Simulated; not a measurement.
Runs of the program on Ti2C. The structure is trigonal, space group R-3m (No. 166). Conventional cell: a = 3.081 Å, b = 3.081 Å, c = 14.441 Å, α = 90.00°, β = 90.00°, γ = 120.00°. Ti (site symmetry 3m) has 3 C at 2.11 Å as nearest neighbours. C (site symmetry -3m) has 6 Ti at 2.11 Å as nearest neighbours. The cell comes from a database or a generator and needn't be the stable form of this composition.

```csv
task,level,cutoff (eV),basis error allowed,pressure (GPa),largest force (eV/Å)
band structure,r2SCAN,297,0.002 eV/atom,-0.5,(a)
band structure,PBEsol,297,0.002 eV/atom,-4.7,0.19
single point,PBEsol,323,0.001 eV/atom,-4.7,0.19
band structure,LDA,297,0.002 eV/atom,-9.2,0.37
```

Alike in all rows: potentials or basis all-electron LAPW, scalar-relativistic; no spin polarisation; cell as given; k mesh 10 × 10 × 10; smearing fermi-dirac 0.05 eV.

**Question.** Estimate the missing entries.

**Answer.** (a) 0.08.

Not every run made on this cell is shown here.

Run times: 4 timed runs behind this (inputs of 3 atoms) needed 20 to 26 s of wall time each, on 2 threads of Arm Neoverse V1 or Intel Xeon Platinum 8259CL (Skylake/Cascade Lake). The hosts were shared with other jobs. The program was a development build.
